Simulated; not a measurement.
Charge transition levels of the Be on the B site in BP, term by term

Theory: DFT PBE, scalar-relativistic, plane waves, PAW. Run with 420 eV cutoff, 2×2×2 k-mesh, shifted by half a step, Gaussian smearing of 0.01 eV, collinear spin in charge 0 alone.

Host crystal, relaxed:

```
B P
1.0
     0.00000    2.27410    2.27410
     2.27410    0.00000    2.27410
     2.27410    2.27410    0.00000
B P
1 1
Direct
  0.00000 0.00000 0.00000
  0.25000 0.25000 0.25000
```

The Be on the B site was set at (0.000, 0.000, 0.000) of the host cell, in a supercell of 32 sites (376 Å³), relaxed at fixed cell in each charge q. The host's Kohn–Sham gap is 1.25 eV and its static dielectric constant 9.3 (mean). For each charge: the supercell's free energy over the neutral one with q electrons exchanged at the valence band top, F(q) − F(0) + qE_v; the image-charge term; and the term that aligns the potential far from the defect with the host's.

```tsv
q	F(q) − F(0) + qE_v (eV)	image charge (eV)	alignment (eV)
+1	0.801	0.311	-0.124
0	0.000	0.000	0.000
-1	-0.658	0.311	-0.093
```

Add the terms and find the levels between neighbouring charges, ε(q/q′) = [A(q′) − A(q)]/(q − q′), with and without the two corrections.

A(q): 0.988 eV for +1, 0.000 eV for 0, -0.440 eV for -1.
| level | corrected (eV over E_v) | uncorrected (eV) |
| --- | --- | --- |
| (+1/0) | -0.99 | -0.80 |
| (0/-1) | -0.44 | -0.66 |

As a check, a point charge in a simple cubic cell of this volume has q²αe²/(2εL) = 0.306 q² eV (e² = 14.40 eV Å, α = 2.837, L = 7.22 Å); the shape of the real cell can change it somewhat. The term grows as q², so it pushes donor levels down and acceptor levels up. The program doubts the alignment for q = +1, -1, so levels beside it are uncertain by about that term.

Which of these charges is lowest with the Fermi level at the valence band top, at mid-gap and at the conduction band bottom?

The line A(q) + qE_F that lies lowest gives the charge: -1 at E_F = 0.00 eV, -1 at E_F = 0.62 eV, -1 at E_F = 1.25 eV. (+1/0) and (0/-1) fall outside this Kohn–Sham gap, so the change of charge isn't reached within it; the real gap is usually wider and may hold a localised level, while a level that comes from a carrier in the host's bands only marks the band edge and moves with it. In charge +1, 0 the cell has partly filled levels, from a carrier spread over the host's bands, a defect level that the small cell broadens into a band, or a degenerate defect level that the symmetric start can't split, so the levels beside it are doubtful. In charge +1 the extra carrier may sit in the host's bands, sampled away from their edge; a term of -1.43 eV would put the level beside it at that edge (it also undoes corrections that don't apply to a spread carrier) and isn't included above. In charge 0 the extra carrier may sit in the host's bands, sampled away from their edge; a term of -0.44 eV would put the level beside it at that edge (it also undoes corrections that don't apply to a spread carrier) and isn't included above. Charges beyond those computed could lie lower near the band edges.

The neutral defect forms at 1.79 eV with atoms taken from and returned to the elements. What are the formation energies at those three Fermi levels, and what share of sites would hold the defect at 1200 K with E_F at mid-gap, if the host still stood at that temperature?

E_f = E_f(0) + A(q) + qE_F = 1.35, 0.73, 0.10 eV. In the dilute limit the share is exp(−E_f/k_BT) = exp(−0.729/0.1034) = 8.7×10⁻⁴, leaving out degeneracy and vibrational entropy. Both elements stand at their elemental potentials, a limit that the host or competing compounds often put out of reach. The small cell and the narrow Kohn–Sham gap leave errors of tenths of an eV or more, which change the share by orders of magnitude.

Cost: 7 of the runs behind this (inputs of 2 to 32 atoms) took 0.82 to 27 s of wall time each (median 5.6 s), on 1 to 8 threads of Arm Neoverse V1 or Arm Neoverse V2 (where recorded). Of these: PBE single point, 1.7 s on 4 threads; PBE relaxation (3 runs), 11 to 27 s each on 4 threads. Launch command of the longest: `dft run input.yaml --threads 4 --pin off --max-ram 6144MiB --backend cpu --events-out ev --progress --plain --runs-dir out`. This isn't a like-for-like benchmark. Some machines were shared, and the program was a development build.
